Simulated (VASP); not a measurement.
# GaS in VASP: further runs

Aim: see how the results for GaS move with the level of theory and the settings. Levels: PBE+D3(BJ), HSE06, LDA. Tasks: band structure, phonons.

All numbers are computed with VASP 6.6.1; they aren't measurements. Logs are shortened: lines on timing, memory, paths and dates and some standing lists are left out, and cuts for length are marked.

## (1) The structure

The cell holds a slab with vacuum, 8 atoms: a = 3.588 Å, b = 3.588 Å, c = 30.400 Å, α = 90.00°, β = 90.00°, γ = 120.00°.

## (2) Band structure, PBE+D3(BJ)

INCAR

```
PREC     = Accurate       # precision mode
ENCUT    = 520            # plane-wave cutoff, eV
EDIFF    = 1E-7           # SCF threshold, eV
ISMEAR   = 0              # smearing method
SIGMA    = 0.03           # smearing width, eV
LREAL    = F              # projectors in reciprocal space
LASPH    = T              # aspherical terms in the spheres
NELM     = 80             # most SCF steps
ALGO     = Fast           # electronic algorithm
ISIF     = 2              # what is computed and relaxed
LWAVE    = F              # write WAVECAR
LCHARG   = F              # write CHGCAR
LDIPOL   = T            
IDIPOL   = 3            
DIPOL    = 0.5 0.5 0.500
GGA      = PE             # functional
IVDW     = 12             # dispersion correction
NBANDS   = 48             # bands
LVHAR    = T            
LVACPOTAV= T            
KPAR     = 4
```

KPOINTS

```
Automatic mesh
0
Gamma
  6 6 1
```

POSCAR

```
GaS                                     
1.0
    3.5877716479     -0.0000000000      0.0000000000
   -1.7938858239      3.1071013875      0.0000000000
    0.0000000000      0.0000000000     30.4000000000
  S               Ga            
     4     4
Direct
     0.3333333300000021    0.6666666699999979    0.2962212404455522
     0.3333333300000021    0.6666666699999979    0.4487662662083994
     0.6666666699999979    0.3333333300000021    0.5512337337916006
     0.6666666699999979    0.3333333300000021    0.7037787595544407
     0.6666666699999979    0.3333333300000021    0.3322481120036022
     0.6666666699999979    0.3333333300000021    0.4128696539029565
     0.3333333300000021    0.6666666699999979    0.5871303460970435
     0.3333333300000021    0.6666666699999979    0.6677518879963978
```

KPOINTS_OPT

```
explicit points
3
Reciprocal
 0.0000000000  0.0000000000  0.0000000000 1
 0.5000000000  0.0000000000  0.0000000000 1
 0.3333333300  0.3333333300  0.0000000000 1
```

Potentials or basis: VASP PAW PBE potentials, release 64 (S, Ga_d).

Launch:

```bash
$ cat potpaw_PBE.64/S/POTCAR potpaw_PBE.64/Ga_d/POTCAR > POTCAR
$ mpirun -np 4 vasp_std > vasp.out
```

OUTCAR:

```text
PREC = Accurate
   ENCUT = 520
   EDIFF = 1E-7
   ISMEAR = 0
   LREAL = F
   LASPH = T
   NELM = 80
   ISIF = 2
   GGA = PE
   IVDW = 12
 IVDW          = 12

 ion  position               nearest neighbor table
   1  0.333  0.667  0.296-   5 2.34   5 2.34   5 2.34
   2  0.333  0.667  0.449-   6 2.34   6 2.34   6 2.34
   3  0.667  0.333  0.551-   7 2.34   7 2.34   7 2.34
   4  0.667  0.333  0.704-   8 2.34   8 2.34   8 2.34
   5  0.667  0.333  0.332-   1 2.34   1 2.34   1 2.34   6 2.45
   6  0.667  0.333  0.413-   2 2.34   2 2.34   2 2.34   5 2.45
   7  0.333  0.667  0.587-   3 2.34   3 2.34   3 2.34   8 2.45
   8  0.333  0.667  0.668-   4 2.34   4 2.34   4 2.34   7 2.45

  LATTYP: Found a hexagonal cell.
 ALAT       =     3.5877716479
 C/A-ratio  =     8.4732259975

  Lattice vectors:

 A1 = (   3.5877716479,   0.0000000000,   0.0000000000)
 A2 = (  -1.7938858239,   3.1071013875,   0.0000000000)
 A3 = (   0.0000000000,   0.0000000000,  30.4000000000)

Analysis of symmetry for initial positions (statically):
=====================================================================
 Subroutine PRICEL returns:
 Original cell was already a primitive cell.

 Routine SETGRP: Setting up the symmetry group for a
 hexagonal supercell.

 Subroutine GETGRP returns: Found 12 space group operations
 (whereof 12 operations were pure point group operations)
 out of a pool of 24 trial point group operations.

The static configuration has the point symmetry D_3d.

Analysis of symmetry for dynamics (positions and initial velocities):
=====================================================================
 Subroutine PRICEL returns:
 Original cell was already a primitive cell.

 Routine SETGRP: Setting up the symmetry group for a
 hexagonal supercell.

 Subroutine GETGRP returns: Found 12 space group operations
 (whereof 12 operations were pure point group operations)
 out of a pool of 24 trial point group operations.

The dynamic configuration has the point symmetry D_3d.

 Subroutine INISYM returns: Found 12 space group operations
 (whereof 12 operations are pure point group operations),
 and found     1 'primitive' translations

----------------------------------------------------------------------------------------

                                     Primitive cell

[... 93 lines left out ...]
   TEBEG  =    0.0;   TEEND  =   0.0 temperature during run
   PSTRESS=    0.0 pullay stress
   NELECT =      76.0000    total number of electrons
   NUPDOWN=      -1.0000    fix difference up-down
   EMIN   =  10.00;   EMAX   =-10.00  energy-range for DOS
   EFERMI =   0.00;   METHOD = LEGACY
   ISMEAR =     0;   SIGMA  =   0.03  broadening in eV -4-tet -1-fermi 0-gaus
   EFERMI_NEDOS =   21; number of points for ismear=-14 and -15
   IALGO  =     68    algorithm
   IMIX   =      4    mixing-type and parameters
     AMIX     =   0.40;   BMIX     =  1.00
     AMIX_MAG =   1.60;   BMIX_MAG =  1.00
  volume/ion in A,a.u.               =      42.36       285.86
  Fermi-wavevector in a.u.,A,eV,Ry     =   0.994630  1.879578 13.460084  0.989288
  Thomas-Fermi vector in A             =   2.126594
   LORBIT       =      0    0 simple, 1 ext, 2 COOP (PROOUT), +10 PAW based schemes
   GGA     = PE    functional components
   LHFCALC =     F    Hartree Fock is set to
   AEXX    =    0.0000 exact exchange contribution
   IVDW    =    12    specifies the selected vdW correction
   LEPSILON=     F    determine dielectric tensor
   LRPA    =     F    only Hartree local field effects (RPA)
 non-spin polarized calculation
 RMM-DIIS sequential band-by-band and
 Gauss-broadening in eV      SIGMA  =   0.03
  energy-cutoff  :      520.00
  volume of cell :      338.89
 maximum number of plane-waves:      9233
 NGX is ok and might be reduce to    28
   NGX = 13   NGY = 13   NGZ =113

 dipolmoment           0.000000      0.000000     -0.000000 electrons x Angstroem

 number of electron      76.0000004 magnetization

 dipolmoment           0.000000      0.000000      0.000000 electrons x Angstroem

 Free energy of the ion-electron system (eV)
  ---------------------------------------------------
  ext. energy  EPLUGINS =         0.00000000
  ---------------------------------------------------
  free energy    TOTEN  =       -33.24604239 eV

  energy without entropy =      -33.24604239  energy(sigma->0) =      -33.24604239

 E-fermi :  -0.9559     XC(G=0):  -5.1465

 val. band max:       -1.1466135815   @ k =   0.0000   0.0000   0.0000
 cond. band min:       0.9914643453   @ k =   0.5000   0.0000   0.0000
 fundamental gap:      2.1380779268
 Fermi energy:        -0.9559473344

 k-point     1 :       0.0000    0.0000    0.0000
  band No.  band energies     occupation
      1     -15.6732      2.00000
      2     -15.6715      2.00000
      3     -15.5466      2.00000
      4     -15.5466      2.00000
      5     -15.5465      2.00000
      6     -15.5465      2.00000
[... 346 lines left out ...]
     47       5.9125      0.00000
     48       5.9196      0.00000

------------------------ aborting loop because EDIFF is reached ----------------------------------------

 Edisp (eV)   -1.92566

 E8    (eV) :    -0.8234

  FORCE on cell =-STRESS in cart. coord.  units (eV):
  Direction    XX          YY          ZZ          XY          YZ          ZX
  --------------------------------------------------------------------------------------
  -------------------------------------------------------------------------------------
  Total       0.08997     0.08997    -0.11895     0.00000     0.00000    -0.00000
  in kB       0.42534     0.42534    -0.56236     0.00000     0.00000    -0.00000
  external pressure =        0.10 kB  Pullay stress =        0.00 kB

 VOLUME and BASIS-vectors are now :
 -----------------------------------------------------------------------------
  energy-cutoff  :      520.00
  volume of cell :      338.89
      direct lattice vectors                 reciprocal lattice vectors
     3.587771648  0.000000000  0.000000000     0.278724539  0.160921688  0.000000000
    -1.793885824  3.107101388  0.000000000     0.000000000  0.321843376  0.000000000
     0.000000000  0.000000000 30.400000000     0.000000000  0.000000000  0.032894737

 POSITION                                       TOTAL-FORCE (eV/Angst)
 -----------------------------------------------------------------------------------
     -0.00000      2.07140      9.00513        -0.000000      0.000000      0.005499
     -0.00000      2.07140     13.64249         0.000000     -0.000000     -0.003067
      1.79389      1.03570     16.75751        -0.000000      0.000000      0.003067
      1.79389      1.03570     21.39487         0.000000     -0.000000     -0.005499
      1.79389      1.03570     10.10034        -0.000000      0.000000      0.003474
      1.79389      1.03570     12.55124         0.000000     -0.000000     -0.004783
     -0.00000      2.07140     17.84876        -0.000000      0.000000      0.004783
     -0.00000      2.07140     20.29966         0.000000      0.000000     -0.003474
 -----------------------------------------------------------------------------------
    total drift:                                0.000000      0.000000      0.000000

  FREE ENERGIE OF THE ION-ELECTRON SYSTEM (eV)
  ---------------------------------------------------
  free  energy   TOTEN  =       -35.1717025499 eV

  energy  without entropy=      -35.1717025499  energy(sigma->0) =      -35.17170255

 vacuum level on the upper side and lower side of the slab         4.827         4.827
```

stdout:

```text
POSCAR found type information on POSCAR S Ga
 POSCAR found :  2 types and       8 ions
 scaLAPACK will be used
 LDA part: xc-table for (Slater+PW92), standard interpolation
 POSCAR, INCAR and KPOINTS ok, starting setup
 FFT: planning ... GRIDC
 FFT: planning ... GRID_SOFT
 FFT: planning ... GRID
 WAVECAR not read
 entering main loop
WARNING in EDDRMM: call to ZHEGV failed, returncode =   8  4     44
 -----------------------------------------------------------------------------
|                                                                             |
|           W    W    AA    RRRRR   N    N  II  N    N   GGGG   !!!           |
|           W    W   A  A   R    R  NN   N  II  NN   N  G    G  !!!           |
|           W    W  A    A  R    R  N N  N  II  N N  N  G       !!!           |
|           W WW W  AAAAAA  RRRRR   N  N N  II  N  N N  G  GGG   !            |
|           WW  WW  A    A  R   R   N   NN  II  N   NN  G    G                |
|           W    W  A    A  R    R  N    N  II  N    N   GGGG   !!!           |
|                                                                             |
|     Did not find any points to average over, which means that no vacuum     |
|     field-free region was found. Please increase the size of  your cell     |
|     in the dimension of the dipole correction to obtain accurate            |
|     workfunction values.                                                    |
|                                                                             |
 -----------------------------------------------------------------------------

 Start KPOINTS_OPT (optional k-point list driver)
k-point batch [1-3\3]
```

It took 1.9 min on 4 MPI ranks of Intel Xeon Platinum 8375C at 2.90GHz (Ice Lake), shared host; peak memory 0.58 GiB.

What came out:

* Free energy: -35.1717 eV
* Largest force: 0.005 eV/Å
* Band gap on the k mesh: 2.14 eV, indirect (least direct gap 2.24 eV)
* Band gap along the path: 2.14 eV, indirect (least direct gap 2.24 eV)
* Dispersion energy per atom: -0.241 eV
* Ionisation potential of the upper face: 5.97 eV

Forces in eV/Å, atoms in the order of the input:
```
S    0.000  0.000  0.005
S    0.000  0.000 -0.003
S    0.000  0.000  0.003
S    0.000  0.000 -0.005
Ga   0.000  0.000  0.003
Ga   0.000  0.000 -0.005
Ga   0.000  0.000  0.005
Ga   0.000  0.000 -0.003
```

## (3) Band structure, HSE06

POSCAR is that of step 2.

INCAR.step1

```
PREC     = Accurate       # precision mode
ENCUT    = 520            # plane-wave cutoff, eV
EDIFF    = 1E-5           # SCF threshold, eV
ISMEAR   = 0              # smearing method
SIGMA    = 0.03           # smearing width, eV
LREAL    = F              # projectors in reciprocal space
LASPH    = T              # aspherical terms in the spheres
NELM     = 80             # most SCF steps
ALGO     = Normal         # electronic algorithm
ISIF     = 2              # what is computed and relaxed
LWAVE    = T              # write WAVECAR
LCHARG   = F              # write CHGCAR
LDIPOL   = T            
IDIPOL   = 3            
DIPOL    = 0.5 0.5 0.500
NBANDS   = 48             # bands
LVHAR    = T            
LVACPOTAV= T            
KPAR     = 4            
GGA      = PE             # functional
```

INCAR.step2

```
PREC     = Accurate       # precision mode
ENCUT    = 520            # plane-wave cutoff, eV
EDIFF    = 1E-7           # SCF threshold, eV
ISMEAR   = 0              # smearing method
SIGMA    = 0.03           # smearing width, eV
LREAL    = F              # projectors in reciprocal space
LASPH    = T              # aspherical terms in the spheres
NELM     = 80             # most SCF steps
ALGO     = Normal         # electronic algorithm
ISIF     = 2              # what is computed and relaxed
LWAVE    = F              # write WAVECAR
LCHARG   = F              # write CHGCAR
LDIPOL   = T            
IDIPOL   = 3            
DIPOL    = 0.5 0.5 0.500
GGA      = PE             # functional
LHFCALC  = T              # exact exchange
HFSCREEN = 0.2            # screening, 1/A
PRECFOCK = Fast         
NBANDS   = 48             # bands
LVHAR    = T            
LVACPOTAV= T            
KPAR     = 4            
ISTART   = 1
```

KPOINTS is that of step 2.

KPOINTS_OPT is that of step 2.

Potentials or basis: VASP PAW PBE potentials, release 64 (S, Ga_d).

Launch:

```bash
$ cat potpaw_PBE.64/S/POTCAR potpaw_PBE.64/Ga_d/POTCAR > POTCAR
$ cp INCAR.step1 INCAR
$ mpirun -np 4 vasp_std > vasp.out
$ cp INCAR.step2 INCAR
$ mpirun -np 4 vasp_std > vasp.out
```

Run time: 1.5 h. Hardware: 4 MPI ranks of Intel Xeon Platinum 8375C at 2.90GHz (Ice Lake), shared host; peak memory 0.78 GiB.

The run converged. Its results:

- Free energy: -40.2307 eV
- Largest force: 0.324 eV/Å
- Band gap on the k mesh: 2.87 eV, indirect (least direct gap 3.26 eV)
- Band gap along the path: 2.87 eV, indirect (least direct gap 3.26 eV)
- Ionisation potential of the upper face: 6.53 eV

Forces in eV/Å, atoms in the order of the input:
```
S    0.000  0.000  0.236
S    0.000  0.000 -0.324
S    0.000  0.000  0.324
S    0.000  0.000 -0.236
Ga   0.000  0.000 -0.290
Ga   0.000  0.000  0.232
Ga   0.000  0.000 -0.232
Ga   0.000  0.000  0.290
```

Levels at points of the mesh, in eV from the valence-band top:
```csv
k point,band 36,band 37,band 38,band 39,band 40,band 41
"(0.00, 0.00, 0.00)",-1.10,-0.74,0.00,3.26,3.63,4.35
"(0.50, 0.00, 0.00)",-2.28,-1.73,-1.46,2.87,3.11,3.33
```

Caveat: the PAW data sets were made with another functional, which shifts forces and pressure a little.

(Continued in part 2 of 4.)
